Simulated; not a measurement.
The system is NbW.

```
CELL_PARAMETERS angstrom
1.61743 -2.27363 0.00000
1.61743 2.27363 0.00000
0.00000 0.00000 4.59849
ATOMIC_POSITIONS crystal
W 0.50000 0.50000 0.50000
Nb 0.00000 0.00000 0.00000
```

The cell comes from a database or a generator and needn't be the stable form of this composition.

| Property | Result |
| --- | --- |
| Program | unnamed code |
| Task | single point |
| Functional | PBEsol |
| Potentials or basis | built-in PAW |
| Cutoff | 420 eV (not typed: the program's choice for these potentials) |
| k mesh | 10 × 10 × 6 |
| Occupations | fermi-dirac, width 0.05 eV |
| Spin | no spin polarisation |

On this cell: pressure -6.8 GPa; largest force under 0.003 eV/Å; band gap on the k mesh none (metal or under the smearing width).

The same run follows on a disturbed copy (atoms moved at random, drawn with an rms of 0.05 Å):

```
W Nb
1.0
     1.61743   -2.27363    0.00000
     1.61743    2.27363    0.00000
     0.00000    0.00000    4.59849
W Nb
1 1
Direct
  0.49160 0.50511 0.50362
  0.99746 0.01451 0.00311
```

What changes?

The energy (extrapolated to zero smearing) moves by +1.2 meV/atom; pressure -6.7 GPa; largest force 0.188 eV/Å; band gap on the k mesh none (metal or under the smearing width).

Forces in eV/Å, atoms in the order of the input:
```
W    0.179  0.050 -0.025
Nb  -0.179 -0.050  0.025
```

Stress tensor (GPa, compression positive):
```
-7.04 -0.01  0.00
-0.01 -6.56  0.00
 0.00  0.00 -6.62
```

Caveats: the PAW data sets come from PBE, with cores solved anew for the run's functional, which leaves a small shift of forces and pressure.

Timing: of two timed runs behind this (PBEsol single point; inputs of 2 atoms), the shorter needed 4.8 s of wall time and the longer 11 s, on one thread of Intel Xeon at 2.3 GHz. Launch command: `dft run input.yaml --threads 1 --pin off --max-ram 3584MiB --backend cpu --events-out ev --progress --plain --runs-dir out`. The hosts were shared, and the program was a development build.
